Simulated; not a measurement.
## NiPt: the effect of Hubbard term

The system is NiPt.

```
CELL_PARAMETERS angstrom
1.35360 0.78150 4.22965
-1.35360 0.78150 4.22965
0.00000 -1.56300 4.22965
ATOMIC_POSITIONS crystal
Pt 0.50000 0.50000 0.50000
Ni 0.00000 0.00000 0.00000
```

The cell comes from a database or a generator and needn't be the stable form of this composition.

Alike in all runs:

| Property | Result |
| --- | --- |
| Program | unnamed code |
| Task | density of states |
| Functional | PBEsol |
| Potentials or basis | all-electron LAPW, scalar-relativistic |
| Cutoff | 289 eV (chosen from the basis error) |
| Basis error allowed | 0.001 eV/atom |
| k mesh | 11 × 11 × 11 |
| Occupations | fermi-dirac, width 0.05 eV |
| Spin | collinear spin, ferromagnetic start |
| Starting moments | [0.0, 1.0] μB |

```tsv
Hubbard term	pressure (GPa)	moment (μB)
none	?	?
Ni d U = 2 eV, Pt d U = 2 eV	-4.2	1.08
Ni d U = 4 eV, Pt d U = 4 eV	-0.2	1.18
Ni d U = 6 eV, Pt d U = 6 eV	3.9	1.20
Ni d U = 8 eV, Pt d U = 8 eV	8.9	1.32
```

What does the run with Hubbard term none give?

Pressure -7.2 GPa; moment 1.03 μB.

Worked out: A parabola through the other rows of the pressure, of slope 1.54 GPa per eV there, extrapolates to -7.5 GPa, against the run's -7.2. A parabola through the other rows of the moment, of slope 0.0245 μB per eV there, extrapolates to 1.03 μB, against the run's 1.03.

Caveats: the magnetic state may not be the lowest (some runs); U is the effective U less J, on atomic orbitals that reach past the spheres (some runs); the U is typed as a test and isn't derived for this compound (some runs).

Time and hardware: 5 timed runs behind this (inputs of 2 atoms) took 78 s to 4 min of wall time each (median 2.6 min), on 2 threads of Arm Neoverse V1. Launch command: `dft run input.yaml --threads 2 --pin off --max-ram 6144MiB --backend cpu --events-out ev --progress --plain --runs-dir out`. The hosts were shared, and the program was a development build.
